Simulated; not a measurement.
# Nb3In (Cmmm): equation of state

How stiff is Nb3In in PBEsol, and what volume does it want? The cell is scaled to several volumes.

Everything below comes from runs of the program. Logs are shortened: lines on timing, memory, paths and dates and some standing lists are left out, and cuts for length are marked.

## (1) Starting point

Symmetry: Cmmm, No. 65, orthorhombic system. Conventional cell: a = 3.475 Å, b = 4.650 Å, c = 9.453 Å, α = 90.00°, β = 90.00°, γ = 90.00°. In (site symmetry mmm) has 4 In at 2.90 Å and 4 Nb at 2.98 Å as nearest neighbours. Around Nb (site symmetry mm2) lie 8 Nb at 2.88 to 3.27 Å and 2 In at 2.98 Å. Nb (site symmetry mmm) is surrounded by 12 Nb at 2.88 to 3.27 Å.

The cell comes from a database or a generator and needn't be the stable form of this composition.

## (2) Equation of state, PBEsol

Potentials or basis: all-electron LAPW, scalar-relativistic.

No new run: the results of the series are fitted here.

Results:

```
Equilibrium volume                        : 18.38 Å³/atom
Bulk modulus at fixed shape and positions : 161 GPa
Pressure derivative of the bulk modulus   : 4.1
```

Energy against volume, from the lowest point:
```
volume (Å³/atom)  energy (meV/atom)
          17.950               5.21
          18.332               0.00
          18.714               2.85
          19.096              12.96
          19.477              29.61
          19.859              52.13
          20.241              79.94
```

Caveat: the cell was scaled at fixed shape and fractional positions, which overstates the stiffness of a crystal with free parameters, most of all of layers and chains.

Timing: the PBEsol equation of state behind this (4 atoms in its input) took 5.2 min of wall time on 2 threads of Arm Neoverse V1. The host was shared with other jobs. The program was a development build.
